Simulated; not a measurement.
**(Ag,Pd) mixing in the structure of Ag**

The calculation used DFT r2SCAN, scalar-relativistic, plane waves, PAW. Run with 500 eV cutoff, 14×10×10 k-mesh, Gaussian smearing of 0.10 eV, no spin polarisation.

The relaxed crystal:

```yaml
crystal:
  lattice:
    - [-1.45513, -2.52037, 0.00000]
    - [0.00000, 0.00000, -4.75967]
    - [4.32962, -2.49971, 0.00000]
  atoms:
    - { symbol: Ag, position: [0.00000, 0.75000, 0.33310] }
    - { symbol: Ag, position: [0.50000, 0.75000, 0.83310] }
    - { symbol: Ag, position: [0.00000, 0.25000, 0.66690] }
    - { symbol: Ag, position: [0.50000, 0.25000, 0.16690] }
```

Pd takes some of the 4 Ag sites (atoms counted from 1 in the order above); cell and atoms are relaxed within the symmetry of each ordered start. The mixing energy is per mixed site over the two end members in this structure and cell, which needn't be the stable phases, so a gain doesn't show that the mixture is stable. These are small ordered cells, not random alloys.

(1) Give the relaxed cell with Pd on sites 3 4.

Answers

(1)
```yaml
crystal:
  lattice:
    - [-1.40747, -2.43782, 0.00000]
    - [0.00000, 0.00000, -4.65645]
    - [4.22568, -2.43970, 0.00000]
  atoms:
    - { symbol: Ag, position: [0.00000, 0.75000, 0.33318] }
    - { symbol: Ag, position: [0.50000, 0.75000, 0.83318] }
    - { symbol: Pd, position: [0.00000, 0.25000, 0.66682] }
    - { symbol: Pd, position: [0.50000, 0.25000, 0.16682] }
```
Mixing energy -92.4 meV/site, space group P-6m2 (187).

Cost: 3 runs of about 17 core-minutes in all, on AMD EPYC 7R43 (Zen 3) (shared hosts).